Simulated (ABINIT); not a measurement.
Al2O3:

```
Al O
1.0
     2.39880    1.38495    4.46271
    -2.39880    1.38495    4.46271
     0.00000   -2.76990    4.46271
Al O
4 6
Direct
  0.69320 0.69320 0.69320
  0.30680 0.30680 0.30680
  0.50000 0.50000 0.50000
  0.00000 0.00000 0.00000
  0.10797 0.39604 0.72036
  0.27964 0.89203 0.60396
  0.60396 0.27964 0.89203
  0.39604 0.72036 0.10797
  0.72036 0.10797 0.39604
  0.89203 0.60396 0.27964
```

Measurements of this composition are mostly on another form, of space group No. 167.

Base run:

```yaml
Program: ABINIT 10.8.3 (patched build)
Functional: LDA
Potentials_or_basis: JTH PAW LDA v2.0
Cutoff: 626 eV
k_mesh: 7 × 7 × 7
Occupations: fermi-dirac, width 0.05 eV
Spin: no spin polarisation
```

Its results: band gap on the k mesh 5.97 eV, indirect (least direct gap 5.98 eV); pressure -4.5 GPa; largest force 0.093 eV/Å.

Problem. The run is repeated on the same cell with these changes: functional from LDA to PBEsol; potentials or basis from JTH PAW LDA v2.0 to JTH PAW PBE v2.0. What comes out?

Solution. Band gap on the k mesh 5.95 eV, indirect (least direct gap 5.97 eV); pressure 3.9 GPa; largest force 0.197 eV/Å.

Caveats: the PAW data sets were made with another functional, which shifts forces and pressure a little (some runs).

Wall times with 10 atoms in the input: LDA band structure, 2.9 min; PBEsol band structure, 3 min. They ran on one thread of AMD EPYC 9R45 (Zen 5). Launch command: `abinit run.abi > log 2>&1`. Each time covers all that its run computed. The hosts were shared, so the times are rough.
